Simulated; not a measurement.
Input and command of a calculation (plane waves; scalar-relativistic PAW potentials unless the input names others):

```yaml
crystal:
  lattice:
    - [5.3031, 0.0, 0.0]
    - [0.0, 5.3031, 0.0]
    - [0.0, 0.0, 3.9348]
  atoms:
    - { symbol: W, position: [0.5, 0.0, 0.9336] }
    - { symbol: W, position: [0.0, 0.5, 0.0664] }
    - { symbol: O, position: [0.25, 0.75, 0.0] }
    - { symbol: O, position: [0.75, 0.75, 0.0] }
    - { symbol: O, position: [0.75, 0.25, 0.0] }
    - { symbol: O, position: [0.25, 0.25, 0.0] }
    - { symbol: O, position: [0.5, 0.0, 0.494] }
    - { symbol: O, position: [0.0, 0.5, 0.506] }
basis:
  ecutwfc: 420
kpoints:
  mp_grid: { grid: [6, 6, 8], kspacing: 0.3 }
hamiltonian:
  xc: pbe
  hubbard: { sites: [{ species: W, l: d, u_eff: 6.2 }] }
scf:
  occupations: { method: gaussian, width: 0.02 }
  max_iter: 75
output:
  forces: true
  eigenvalues: true
  stress: true
```

```bash
dft run input.yaml --threads 2 --pin off --max-ram 5120MiB --backend cpu --events-out ev --progress --plain --runs-dir out
```

What will the program do with this input?

The program refuses it, because of a mesh typed together with a spacing (kpoints.mp_grid.kspacing: not typed → 0.3). Without that key it is accepted.

Abridged log:
```
Error: invalid value for `kpoints.mp_grid.kspacing`: mutually exclusive with `grid` — set one or the other
```